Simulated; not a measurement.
Mo₃S₄: a ladder of calculations

Cell of run 1: a Materials Project structure (computed, not necessarily an observed phase), atoms as given.

```xyz
14
Lattice="4.6444 2.6815 3.6614 -4.6444 2.6815 3.6614 0.0000 -5.3629 3.6614" Properties=species:S:1:pos:R:3 pbc="T T T"
Mo   -0.6741    1.4255    4.2764
Mo   -0.8974   -1.2966    4.2764
Mo    1.5716   -0.1289    4.2764
Mo    0.6741   -1.4255    6.7077
Mo    0.8974    1.2966    6.7077
Mo   -1.5716    0.1289    6.7077
S    -2.7855    0.2393    4.5917
S     1.1855   -2.5319    4.5917
S     1.5999    2.2927    4.5917
S     2.7855   -0.2393    6.3924
S    -1.1855    2.5319    6.3924
S    -1.5999   -2.2927    6.3924
S     0.0000    0.0000    2.4279
S     0.0000    0.0000    8.5562
```

Atoms are numbered from 1 in the order listed; like atoms form one site, named after its first atom.

All runs are DFT with the program (plane waves and PAW, scalar-relativistic unless spin–orbit coupling is named, Γ-centred meshes, Fermi–Dirac smearing where given) in this cell.

Run 1: PBE, gradients read without the response of the cores, atoms as given; 420 eV, 5×5×5 k-points, smearing 0.05 eV.
Run 2: r2SCAN, gradients read without the response of the cores, atoms as given; 500 eV, 5×5×5 k-points, smearing 0.05 eV.
Run 3: PBE with spin–orbit coupling, gradients read without the response of the cores, atoms as given; 420 eV, 5×5×5 k-points, smearing 0.05 eV.

| run | Mo V_zz (η) | S7 V_zz (η) | S13 V_zz (η) |
| --- | --- | --- | --- |
| 1 | 1.69 (1.00) | -4.15 (0.85) | -1.22 (0.00) |
| 2 | -1.67 (0.90) | -4.39 (0.87) | -1.25 (0.00) |
| 3 | ? | ? | ? |

V_zz in 10²¹ V/m².

Problem. Estimate the row of run 3.

Solution. Mo: 1.69 (0.99); S7: -4.15 (0.84); S13: -1.23 (0.00). It lies nearest to run 1, from whose tensors on these sites it differs by 0.02 at most (largest principal value of the difference, on Mo). Taken one at a time, the functional (r2SCAN with its higher cutoff) moves the tensors on these sites by up to 0.29 (largest principal value of the change, on S7), spin–orbit coupling by 0.02 (Mo). On some sites the largest principal value moves to another axis from run to run, and the sign of V_zz can flip with it. On Mo η is near 1, so the change of sign is little more than a relabelling of axes.

In runs 1, 2, 3 there is no gap above 0.1 eV, so the gradients can move by 10 % or more with the k-mesh. In run 2 the atoms aren't at the calculated equilibrium (largest force 0.42 eV/Å).

Time and hardware: 3 timed runs behind this (inputs of 14 atoms) took 23 s to 3.6 min of wall time each, on one thread of AMD EPYC 9R14 (Zen 4). Launch command: `dft run input.yaml --threads 1 --pin off --max-ram 3072MiB --backend cpu --events-out ev --progress --plain --runs-dir out`. The hosts were shared, so the times are rough. The program was a development build.
